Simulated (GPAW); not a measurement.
The system is AlN.

```xyz
4
Lattice="3.1130 0.0000 0.0000 -1.5565 2.6959 0.0000 0.0000 0.0000 4.9810" Properties=species:S:1:pos:R:3 pbc="T T T"
Al    1.5565    0.8986    2.4905
Al    0.0000    1.7973    0.0000
N     1.5565    0.8986    4.3833
N     0.0000    1.7973    1.8928
```

* Program: GPAW 26.7.0
* Task: relaxation of cell and atoms
* Functional: OLYP
* Dispersion: D3
* Potentials or basis: PAW data sets generated in the run's folder for this functional
* Cutoff: 800 eV
* Basis: pw
* k mesh: 7 × 7 × 4
* Occupations: fermi-dirac, width 0.05 eV
* Spin: no spin polarisation

At the start: pressure -4.0 GPa; volume 10.45 Å³/atom.

Task: How do energy, volume and symmetry change on relaxing?

Result: Over 5 steps the energy falls by 2.1 meV/atom and the volume is 10.24 Å³/atom (-2.0 %); space group P6_3mc (No. 186, to 0.05 Å).

The path:
| step | energy change (eV) | largest force (eV/Å) | pressure (GPa) | volume (Å³) |
| --- | --- | --- | --- | --- |
| 1 | 0.0000 | 0.1061 | -4.01 | 41.80 |
| 2 | -0.0029 | 0.0604 | -3.48 | 41.69 |
| 3 | -0.0078 | 0.0905 | -0.79 | 41.13 |
| 4 | -0.0081 | 0.0666 | -0.45 | 41.06 |
| 5 | -0.0083 | 0.0003 | 0.02 | 40.97 |

Final structure:
```yaml
crystal:
  lattice:
    - [3.09032, 0.00000, 0.00000]
    - [-1.54516, 2.67629, 0.00000]
    - [0.00000, 0.00000, 4.95410]
  atoms:
    - { symbol: Al, position: [0.66667, 0.33333, 0.49932] }
    - { symbol: Al, position: [0.33333, 0.66667, 0.99932] }
    - { symbol: N, position: [0.66667, 0.33333, 0.88069] }
    - { symbol: N, position: [0.33333, 0.66667, 0.38068] }
```

Caveat: the real-space grid changes only in steps as the cell moves.

Time and hardware: the OLYP+D3 cell relaxation behind this (4 atoms in its input) took 82 s of wall time on one thread of Arm Neoverse V1. The host was shared with other jobs, which can slow a run.
